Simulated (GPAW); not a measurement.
# CdO (Monteponite) (Fm-3m) in GPAW: notebook, part 2 of 2

GPAW 26.7.0. Earlier steps stand in the parts before.

## 5. Band structure, PBE

Input file run.py:

```python
from ase import Atoms
from ase.dft.bandgap import bandgap
from ase.io import write
from gpaw import GPAW

atoms = Atoms(['Cd', 'O'],
              cell=[[0.0, 2.3495, 2.3495],
                    [2.3495, 0.0, 2.3495],
                    [2.3495, 2.3495, 0.0]],
              scaled_positions=[[0.0, 0.0, 0.0],
                                [0.5, 0.5, 0.5]],
              pbc=True)

calc = GPAW(mode='lcao',
            h=0.2,
            basis='sz(dzp)',
            xc='PBE',
            kpts={'size': (8, 8, 8), 'gamma': True},
            occupations={'name': 'fermi-dirac', 'width': 0.05},
            convergence={'density': 1e-05, 'energy': 1e-05},
            maxiter=150,
            txt='gpaw.txt')
atoms.calc = calc
energy = atoms.get_potential_energy()
forces = atoms.get_forces()
calc.write('gs.gpw')
write('result.traj', atoms)
print(f'Energy: {energy:.6f} eV')
print('Forces (eV/A):')
print(forces.round(4))
print('Fermi level:', round(calc.get_fermi_level(), 4), 'eV')
print(f'Gap: {bandgap(calc)[0]:.4f} eV, direct: {bandgap(calc, direct=True)[0]:.4f} eV')

path = atoms.cell.bandpath('GXWKGLUWLK,UX', npoints=100, eps=1e-4)
bs_calc = calc.fixed_density(kpts=path, symmetry='off', txt='bands.txt')
bs = bs_calc.band_structure()
bs.write('bs.json')
print(f'Gap on the path: {bandgap(bs_calc)[0]:.4f} eV')
```

Potentials or basis: GPAW PAW data sets (gpaw-data 1.2.1), lcao:sz(dzp).

Started as:

```console
OMP_NUM_THREADS=1 python run.py
```

gpaw.txt:

```text
__  _  _
 | _ |_)|_||  |
 |__||  | ||/\| - 26.7.0

Input parameters:
  mode=LCAO(),
  basis={'default': 'sz(dzp)'},
  convergence={'density': 1e-05, 'energy': 1e-05},
  h=0.2,
  kpts=MonkhorstPack(size=(8, 8, 8), gamma=True),
  maxiter=150,
  occupations=Occupations(name='fermi-dirac', width=0.05),
  xc=XC(name='PBE')

               O

       Cd

Atoms  # Å, Bohr magnetons
|   | symbol |        x |        y |        z |    initial magnetic moments |
|---|--------|----------|----------|----------|-----------------------------|
| 0 |     Cd | 0.000000 | 0.000000 | 0.000000 | ( 0.0000,  0.0000,  0.0000) |
| 1 |      O | 2.349500 | 2.349500 | 2.349500 | ( 0.0000,  0.0000,  0.0000) |

Unit cell  # Å
| periodic |        x |        y |        z |  lengths |    angles |
|----------|----------|----------|----------|----------|-----------|
|      yes | 0.000000 | 2.349500 | 2.349500 | 3.322695 | 60.000000 |
|      yes | 2.349500 | 0.000000 | 2.349500 | 3.322695 | 60.000000 |
|      yes | 2.349500 | 2.349500 | 0.000000 | 3.322695 | 60.000000 |

Number of symmetries: 48
Symmetry operations  # r_c * U_cc + t_c -> r_c
[... 412 lines left out ...]
|iter:   7| |   -5.648007c|      c| -4.77 |
|iter:   8| |   -5.648007c|      c| -5.30c|

Converged in 8 steps
Energy contributions relative to reference atoms: (reference = -154213.970638)

Energy contributions:
  Kinetic:          48.598586
  Coulomb:         -42.145984
  Zero:              1.394528
  External:          0.000000
  Xc:              -13.494678
  Entropy:          -0.000917
  Spinorbit:         0.000000
  ----------------------------
  Free energy:      -5.648465
  Extrapolated:     -5.648007

dipole moment: (-15.246232, -15.246232, -15.246232)  # |e|*Ang

Fermi level: 7.162
Eigenvalues  # (at kpt = [0.000, 0.000, 0.000])
| band index |      eig [eV] | occ [0-2] |
|------------|---------------|-----------|
|          0 |       -10.638 |     2.000 |
|        ... |               |           |
|          2 |         0.216 |     2.000 |
|          3 |         0.222 |     2.000 |
|          4 |         0.460 |     2.000 |
|          5 |         0.460 |     2.000 |
|          6 |         5.594 |     2.000 |
|          7 |         5.594 |     2.000 |
|          8 |         5.639 |     2.000 |
|          9 |         6.351 |     2.000 |
|         10 |        25.279 |     0.000 |
|         11 |        25.279 |     0.000 |
|         12 |        25.279 |     0.000 |

No gap
No difference between direct/indirect transitions

Forces  # eV/Ang
|       x |       y |       z |
|---------|---------|---------|
| 0.00000 | 0.00000 | 0.00000 |  # Cd   0
| 0.00000 | 0.00000 | 0.00000 |  # O    1

# Writing to gs.gpw (mode='')
```

stdout:

```text
Energy: -5.648007 eV
Forces (eV/A):
[[0. 0. 0.]
 [0. 0. 0.]]
Fermi level: 7.1617 eV
Gap: 0.0000 eV, direct: 0.0000 eV
Gap on the path: 0.0000 eV
```

bands.txt:

```text
convergence criteria:
- Maximum integral of absolute [eigenst]ate change: 4e-08 eV^2 / valence electron
maximum number of iterations: 150

SCF iterations
|iter     | |      energy | eigst |  dens |
|---------|-|-------------|-------|-------|
|iter:   1| |             |      c|       |
[... 100 lines left out ...]
         [0.4       , 0.4       , 0.7       ],
         [0.3875    , 0.3875    , 0.725     ],
         [0.375     , 0.375     , 0.75      ],
         [0.625     , 0.25      , 0.625     ],
         [0.60416667, 0.20833333, 0.60416667],
         [0.58333333, 0.16666667, 0.58333333],
         [0.5625    , 0.125     , 0.5625    ],
         [0.54166667, 0.08333333, 0.54166667],
         [0.52083333, 0.04166667, 0.52083333],
         [0.5       , 0.        , 0.5       ]])),
  maxiter=150,
  occupations=Occupations(name='fermi-dirac', width=0.05),
  symmetry=Symmetry(point_group=False, time_reversal=False),
  xc=XC(name='PBE')
```

The run converged, but some of its settings lie outside the range that counts as converged, so its numbers aren't taken as properties of the crystal.

Results:

- Free energy: -5.6485 eV
- Band gap along the path: none (metal or under the smearing width)

Caveat: the real-space grid adds noise to forces; the basis of atomic orbitals isn't converged, which shifts pressures, moduli and gaps.

## 6. Overview

```csv
level,potentials or basis,spin,k mesh,band points,spin axis theta (degrees),spin axis phi (degrees),soc after scf,pressure (GPa)
PBEsol,"PAW data sets generated in the run's folder for this functional, pw","SOC, no magnetisation",7 × 7 × 7,100,0,0,second variation,-1.2
RPBE,"the program's PAW data sets (release 1.2.1) made for this functional, pw",off,10 × 10 × 10,60,-,-,-,10.0
revPBE,"the program's PAW data sets (release 1.2.1) made for this functional, pw",off,10 × 10 × 10,100,-,-,-,8.8
```

Alike in all rows: task band structure; cell as given; cutoff (eV) 800; smearing fermi-dirac 0.05 eV.

Caveats: this crystal is a semiconductor, whose small gap the functional closes, so the metal is an error of the method; spin-orbit coupling was added after a scalar SCF, so levels and gaps hold it while energy, forces, pressure and moments don't (some runs); this program's spin-orbit splittings come out too wide for heavy elements (some runs).

Total energies depend on the potentials used, so only differences within one code and one set of settings carry meaning.
